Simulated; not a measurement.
# Two inputs for H4NF

Cell: an entry of the Crystallography Open Database (COD), ions relaxed with PBE at fixed cell.

Space group P6_3mc (No. 186); a = 4.4389, c = 7.1635 Å, γ = 120.00°.

```csv
site,Wyckoff,site symmetry,x,y,z
H1,6c,.m.,0.4623,0.5377,0.4214
H7,2b,3m.,0.3333,0.6667,0.2260
N,2b,3m.,0.3333,0.6667,0.3728
F,2b,3m.,0.3333,0.6667,0.9952
```

One atom of each set is listed.

Reference run. All values are calculated (DFT, PBE, plane waves and PAW, scalar-relativistic, 420 eV cutoff, Γ-centred 5×5×3 k-points, Fermi–Dirac smearing 0.02 eV), not measured.

Problem. The input is changed as follows: `kpoints.mp_grid.shift`: not typed → [0.5, 0.5, 0.5]. What happens to V_zz (10²¹ V/m²) and η?

Solution. 

```json
{"site": "H1", "V_zz reference": "2.30", "η reference": "0.00", "V_zz changed": "2.30", "η changed": "0.00"}
{"site": "H7", "V_zz reference": "2.29", "η reference": "0.00", "V_zz changed": "2.29", "η changed": "0.00"}
{"site": "N", "V_zz reference": "-0.028", "η reference": "0.00", "V_zz changed": "-0.028", "η changed": "0.03"}
{"site": "F", "V_zz reference": "-0.078", "η reference": "0.00", "V_zz changed": "-0.080", "η changed": "0.02"}
```

No V_zz moves by more than 0.01. Symmetry makes η zero on N, F; the changed mesh lacks the crystal's symmetry, and the η that it gives there is an artefact. New warnings: symmetry narrowed by mesh.

On the reference run: The lattice is static: at room temperature ammonium may turn and average the couplings of its hydrogen. The entry's hydrogen positions were far off; the other atoms hardly move on relaxation.

Cost: of two timed runs behind this (inputs of 12 atoms), the shorter took 7.1 s of wall time and the longer 16 s, on one thread of Arm Neoverse V2. Launch command: `dft run input.yaml --threads 1 --pin off --max-ram 2560MiB --backend cpu --events-out ev --progress --plain --runs-dir out`. The hosts were shared with other jobs. The program was a development build.
